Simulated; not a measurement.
**AlP: what the sphere radii change**

Aim: hold AlP and all else fixed and vary the sphere radii, to see how far energy and properties move.

The COD entry's cell or inner coordinates are ideal or old and differ from later refinements, so a difference from it is no clean test against experiment.

Computed with an electronic-structure code (DFT, PBE, all-electron LAPW, scalar-relativistic, unless a step's input says otherwise).

1 further run of the same task is left out (it didn't finish).

## 1. Starting point

It takes space group F-43m (No. 216, cubic). The conventional cell has a = 5.451 Å, b = 5.451 Å, c = 5.451 Å, α = 90.00°, β = 90.00°, γ = 90.00°. Al (site symmetry -43m) is surrounded by 4 P at 2.36 Å. Around P (site symmetry -43m) lie 4 Al at 2.36 Å.

Structure file:

```
Al P
1.0
     0.00000    2.72550    2.72550
     2.72550    0.00000    2.72550
     2.72550    2.72550    0.00000
Al P
1 1
Direct
  0.00000 0.00000 0.00000
  0.75000 0.75000 0.75000
```

The geometry is a database entry used as it stands. It may stem from high pressure or temperature, or be incomplete, so it serves as a test cell.

Atoms are numbered in the order of the input: Al1, P2.

## 2. With all sphere radii typed as 0.85 Å

Input file input.yaml:

```yaml
crystal:
  lattice:
    - [0.0, 2.7255, 2.7255]
    - [2.7255, 0.0, 2.7255]
    - [2.7255, 2.7255, 0.0]
  atoms:
    - { symbol: Al, position: [0.0, 0.0, 0.0] }
    - { symbol: P, position: [0.75, 0.75, 0.75] }
kpoints:
  mp_grid: { grid: [13, 13, 13] }
scf:
  occupations: { method: fermi_dirac, width: 0.03 }
hamiltonian:
  xc: pbe
  pseudopotentials:
    kind: all_electron
    lapw: { basis_error: 0.00025, muffin_tin_radii: { P: 0.85, Al: 0.85 } }
output:
  forces: true
  stress: true
  eigenvalues: true
```

Standard output:

```text
LAPW: plane waves up to 12.858 Å⁻¹, error target 2.5e-4 eV per atom; small_component_spin mean_spin; Al in spheres of 0.850 Å, 11 of its electrons in bands, Dirac shells []; P in spheres of 0.850 Å, 13 of its electrons in bands, Dirac shells []
Engine: dft
Pseudopotentials: kind: all_electron
Pseudopotential: Al, LAPW, valence charge 11, Koelling and Harmon's equation, gaussian nucleus
Pseudopotential: P, LAPW, valence charge 13, Koelling and Harmon's equation, gaussian nucleus
Functional definition: PBE
  parameter kappa = 0.804
  parameter beta = 0.06672455060314922
  exchange = pbe_x(kappa = kappa, mu = beta*pi^2/3)
  correlation = pbe_c(beta = beta)
Crystal: 2 atoms, lattice volume = 40.492 Å³
Basis set: ecut = 629.8619183286427 eV, 1459 PW (Γ), exchange–correlation at level 2
Bands: 16, of which v1, the nominal top of the filled ones, is band 12 counted from 1 (11 counted from 0)
Symmetry: 24 space group operations
Space group: F-43m (ITA 216), of the structure as read, at distance tolerance 3.4e-5 Å
k-points: 84 of 2197 (time reversal used)
Non-local potential: Al, projectors of the file, none
Non-local potential: P, projectors of the file, none
Initial density: superposition of atomic densities (chi_scale 0.1, normalization cell, long waves kept (reshape's long-wave potential 0.00 eV rms))
Initial wavefunctions: plane waves of lowest kinetic energy (no species holds an atomic orbital)
Functional: x = pbe(κ = 0.804, μ = 0.2195149727645171), c = pbe(β = 0.06672455060314922)
iter 1 solved again at ethr=5.37e-3 eV; its pass at ethr=1.00e-1 eV (dr2=1.29e0 eV) is discarded
SCF iter   1: F=—  HF=-15918.094352 eV  |F-HF|=—  |Δ(HF+E_count)|=         —  Δρ=4.72e-2  dr2=1.29e0  ethr=5.37e-3  ⟨swp⟩=2.0  Hψ=9160  notcnv=0
preconditioner: auto → none  [insulator: Δε(μ)=2.263 eV  Ē_g=10.288 eV  σ=0.030 eV  W_gap=1.00  n_scr=14 (ndim 8)  ℏωp=16.5 eV  f_vac=0.000  D(μ)=0.00/eV (n_scr^D=0)  ε∞_Penn≈3.6]
iter 2 solved again at ethr=3.97e-4 eV; its pass at ethr=5.37e-3 eV (dr2=9.53e-2 eV) is discarded
SCF iter   2: F=—  HF=-15917.762835 eV  |F-HF|=—  |Δ(HF+E_count)|=   3.32e-1  Δρ=1.85e-2  dr2=9.57e-2  ethr=3.97e-4  ⟨swp⟩=2.0  Hψ=6964  notcnv=0
SCF iter   3: F=—  HF=-15917.754589 eV  |F-HF|=—  |Δ(HF+E_count)|=         —  Δρ=7.30e-3  dr2=1.57e-2  ethr=3.97e-4  ⟨swp⟩=2.0  Hψ=3696  notcnv=0
the basis was enlarged: its passes take 1.1 MiB over the memory plan, 1 of 1 planned eigensolver slots
SCF iter   4: F=—  HF=-15917.754993 eV  |F-HF|=—  |Δ(HF+E_count)|=   4.04e-4  Δρ=4.96e-4  dr2=6.57e-5  ethr=6.53e-5  ⟨swp⟩=2.0  Hψ=3696  notcnv=0
SCF iter   5: F=—  HF=-15917.755044 eV  |F-HF|=—  |Δ(HF+E_count)|=   5.12e-5  Δρ=1.07e-4  dr2=2.71e-6  ethr=2.74e-7  ⟨swp⟩=3.0  Hψ=3696  notcnv=0
SCF iter   6: F=-15917.755046 eV  HF=-15917.755046 eV  |F-HF|=9.27e-8  |Δ(HF+E_count)|=   1.92e-6  Δρ=1.74e-5  dr2=8.39e-8  ethr=1.13e-8  ⟨swp⟩=3.0  Hψ=3595  notcnv=0
SCF 1 converged in 6 iterations: F = -15917.755046 eV  dr2 = 8.39e-8
SCF converged after 6 iterations
Free energy (F): -15917.755046 eV
Harris-Foulkes:  -15917.755046 eV  (|F-HF|=9.27e-8)
Internal energy: -15917.755046 eV  (E = F + TS)
E sigma→0 (E₀):  -15917.755046 eV
Fermi energy:    7.148307 eV
--- Per-component energies (eV) ---
  E_band       = -1508.749295
  E_kinetic    = 15966.382796
  E_xc         = -1139.330613
  E_electrostatic = -30744.807229  (all electrons and nuclei)
  E_smearing   = -0.000000  (= −TS)
  E_closure    = 0.000000  (closes the sum)
  E_atoms      = -15907.407187  (free atoms, spherical and without spin; not in F)
  Σ components = -15917.755046   (vs F -15917.755046, Δ=0.00e0)
  Basis errors (estimates in eV, not in F): energy 1.3e-4 per atom: plane waves 1.1e-4 (6.7e-5 summed), levels above the bands 2.0e-94, relativity 4.1e-8, radial functions 1.1e-5, core shells 7.6e-10; eigenvalues (radial functions only) 5.1e-6; not estimated: angular momenta, meshes, grids; target (lapw.basis_error) 2.5e-4; muffin-tin radii Al 0.850 Å, P 0.850 Å
--- Forces (eV/Å), atoms counted from 1 ---
  atom   1  Al    -0.00000000     0.00000000    -0.00000000
  atom   2  P      0.00000000    -0.00000000    -0.00000000
  max |Σ_I F_I| component: 2.66e-17 eV/Å
--- Stress (GPa, compression-positive) ---
        2.681618      -0.000000      -0.000000
       -0.000000       2.681618       0.000000
       -0.000000       0.000000       2.681618
  P = ⅓ Tr σ = 2.6816 GPa (26.816 kbar)
--- Band table (eV; the first three rows and the last of 84) ---
  k-point 0: bands = ["-160.4535", "-110.9210", "-110.9210", "-110.9210", "-96.0771", "-57.5395", "-57.5395", "-57.5395", "-5.1946", "6.3392", "6.3392", "6.3392", "9.6833", "10.9066", "10.9066", "10.9066"]
  k-point 1: bands = ["-160.4535", "-110.9210", "-110.9210", "-110.9210", "-96.0771", "-57.5395", "-57.5395", "-57.5395", "-5.1283", "5.7899", "6.2786", "6.2786", "9.9947", "11.0254", "11.0264", "11.0264"]
  k-point 2: bands = ["-160.4535", "-110.9210", "-110.9210", "-110.9210", "-96.0771", "-57.5396", "-57.5395", "-57.5395", "-4.9337", "4.6681", "6.1261", "6.1261", "10.0270", "11.2976", "11.2976", "11.8390"]
  k-point 83: bands = ["-160.4535", "-110.9210", "-110.9210", "-110.9210", "-96.0770", "-57.5398", "-57.5398", "-57.5397", "-2.8172", "1.4128", "3.1074", "3.6689", "10.5726", "11.9816", "12.3432", "13.4108"]
```

Wall time 67 s (1 thread, shared host).

Result: pressure 2.68 GPa; gap on the k mesh 1.61 eV (an odd mesh misses the zone boundary).

## 3. With all sphere radii typed as 0.991 Å

Changes to input.yaml since step 2:

```diff
@@ -16,3 +16,3 @@
     kind: all_electron
-    lapw: { basis_error: 0.00025, muffin_tin_radii: { P: 0.85, Al: 0.85 } }
+    lapw: { basis_error: 0.00025, muffin_tin_radii: { P: 0.991, Al: 0.991 } }
 output:
```

Standard output:

```text
LAPW: plane waves up to 10.704 Å⁻¹, error target 2.5e-4 eV per atom; small_component_spin mean_spin; Al in spheres of 0.991 Å, 11 of its electrons in bands, Dirac shells []; P in spheres of 0.991 Å, 13 of its electrons in bands, Dirac shells []
[... 9 set-up lines as earlier in the session ...]
Crystal: 2 atoms, lattice volume = 40.492 Å³
Basis set: ecut = 436.5702961830888 eV, 869 PW (Γ), exchange–correlation at level 2
Bands: 16, of which v1, the nominal top of the filled ones, is band 12 counted from 1 (11 counted from 0)
[... 2 set-up lines as earlier in the session ...]
k-points: 84 of 2197 (time reversal used)
[... 5 set-up lines as earlier in the session ...]
iter 1 solved again at ethr=5.37e-3 eV; its pass at ethr=1.00e-1 eV (dr2=1.29e0 eV) is discarded
SCF iter   1: F=—  HF=-15918.094378 eV  |F-HF|=—  |Δ(HF+E_count)|=         —  Δρ=4.68e-2  dr2=1.29e0  ethr=5.37e-3  ⟨swp⟩=2.0  Hψ=9043  notcnv=0
preconditioner: auto → none  [insulator: Δε(μ)=2.263 eV  Ē_g=10.288 eV  σ=0.030 eV  W_gap=1.00  n_scr=14 (ndim 8)  ℏωp=16.5 eV  f_vac=0.000  D(μ)=0.00/eV (n_scr^D=0)  ε∞_Penn≈3.6]
iter 2 solved again at ethr=3.60e-4 eV; its pass at ethr=5.37e-3 eV (dr2=8.63e-2 eV) is discarded
SCF iter   2: F=—  HF=-15917.762817 eV  |F-HF|=—  |Δ(HF+E_count)|=   3.32e-1  Δρ=1.75e-2  dr2=8.64e-2  ethr=3.60e-4  ⟨swp⟩=2.0  Hψ=6841  notcnv=0
SCF iter   3: F=—  HF=-15917.754605 eV  |F-HF|=—  |Δ(HF+E_count)|=         —  Δρ=7.05e-3  dr2=1.48e-2  ethr=3.60e-4  ⟨swp⟩=2.0  Hψ=3696  notcnv=0
the basis was enlarged: its passes take 412.0 KiB over the memory plan, 1 of 1 planned eigensolver slots
SCF iter   4: F=—  HF=-15917.755025 eV  |F-HF|=—  |Δ(HF+E_count)|=   4.19e-4  Δρ=4.84e-4  dr2=5.94e-5  ethr=6.19e-5  ⟨swp⟩=2.0  Hψ=3696  notcnv=0
SCF iter   5: F=—  HF=-15917.755077 eV  |F-HF|=—  |Δ(HF+E_count)|=   5.24e-5  Δρ=9.98e-5  dr2=2.39e-6  ethr=2.47e-7  ⟨swp⟩=3.0  Hψ=3696  notcnv=0
SCF iter   6: F=-15917.755079 eV  HF=-15917.755079 eV  |F-HF|=1.08e-7  |Δ(HF+E_count)|=   2.03e-6  Δρ=1.72e-5  dr2=8.64e-8  ethr=9.95e-9  ⟨swp⟩=3.0  Hψ=3619  notcnv=0
SCF 1 converged in 6 iterations: F = -15917.755079 eV  dr2 = 8.64e-8
SCF converged after 6 iterations
Free energy (F): -15917.755079 eV
Harris-Foulkes:  -15917.755079 eV  (|F-HF|=1.08e-7)
Internal energy: -15917.755079 eV  (E = F + TS)
E sigma→0 (E₀):  -15917.755079 eV
Fermi energy:    7.148310 eV
--- Per-component energies (eV) ---
  E_band       = -1508.748716
  E_kinetic    = 15966.372624
  E_xc         = -1139.330336
  E_electrostatic = -30744.797368  (all electrons and nuclei)
  E_smearing   = -0.000000  (= −TS)
  E_closure    = 0.000000  (closes the sum)
  E_atoms      = -15907.407187  (free atoms, spherical and without spin; not in F)
  Σ components = -15917.755079   (vs F -15917.755079, Δ=0.00e0)
  Basis errors (estimates in eV, not in F): energy 1.1e-4 per atom: plane waves 9.7e-5 (5.6e-5 summed), levels above the bands 2.0e-94, relativity 8.6e-9, radial functions 1.1e-5, core shells 3.0e-12; eigenvalues (radial functions only) 4.2e-6; not estimated: angular momenta, meshes, grids; target (lapw.basis_error) 2.5e-4; muffin-tin radii Al 0.991 Å, P 0.991 Å
--- Forces (eV/Å), atoms counted from 1 ---
  atom   1  Al    -0.00000000     0.00000000     0.00000000
  atom   2  P      0.00000000    -0.00000000    -0.00000000
  max |Σ_I F_I| component: 2.54e-17 eV/Å
--- Stress (GPa, compression-positive) ---
        2.681754      -0.000000      -0.000000
       -0.000000       2.681754       0.000000
       -0.000000       0.000000       2.681754
  P = ⅓ Tr σ = 2.6818 GPa (26.818 kbar)
--- Band table (eV; the first three rows and the last of 84) ---
  k-point 0: bands = ["-160.4534", "-110.9209", "-110.9209", "-110.9209", "-96.0771", "-57.5396", "-57.5396", "-57.5396", "-5.1945", "6.3392", "6.3392", "6.3392", "9.6833", "10.9067", "10.9067", "10.9067"]
  k-point 1: bands = ["-160.4534", "-110.9209", "-110.9209", "-110.9209", "-96.0771", "-57.5396", "-57.5396", "-57.5396", "-5.1283", "5.7899", "6.2787", "6.2787", "9.9947", "11.0254", "11.0264", "11.0264"]
  k-point 2: bands = ["-160.4534", "-110.9209", "-110.9209", "-110.9209", "-96.0771", "-57.5397", "-57.5396", "-57.5396", "-4.9337", "4.6681", "6.1262", "6.1262", "10.0270", "11.2976", "11.2976", "11.8390"]
  k-point 83: bands = ["-160.4534", "-110.9209", "-110.9209", "-110.9209", "-96.0771", "-57.5399", "-57.5398", "-57.5397", "-2.8171", "1.4128", "3.1075", "3.6689", "10.5726", "11.9816", "12.3432", "13.4108"]
```

Wall time 34 s (1 thread, shared host).

Read from it: pressure 2.68 GPa; gap on the k mesh 1.61 eV (an odd mesh misses the zone boundary).

## 4. The sweep in one table

| sphere radius (Å) | energy from the first row (meV/atom) | pressure (GPa) | gap on the k mesh (eV) | SCF cycles, all passes | time |
| --- | --- | --- | --- | --- | --- |
| all sphere radii typed as 0.85 Å | 0.00 | 2.68 | 1.61 | 6 | 67 s |
| all sphere radii typed as 0.991 Å | -0.02 | 2.68 | 1.61 | 6 | 34 s |

Energies are those extrapolated to zero smearing.

## 5. Outcome

```
                                                                        quantity                                             value
largest change of energy from «all sphere radii typed as 0.85 Å» (zero smearing)  0.0 meV/atom (all sphere radii typed as 0.991 Å)
                                                    pressure, in all runs (LAPW)                                          2.68 GPa
                                                         gap, in all runs (LAPW)                                           1.61 eV
```

What this shows: Across the runs the energy spans 0.0 meV/atom. A complete basis would give the same answer for any radius, so the spread shows part of the basis error. The pressure spans under 0.01 GPa (LAPW).

These are semilocal Kohn-Sham gaps, which aren't the measured quantity. Such gaps usually fall short of the measured ones.
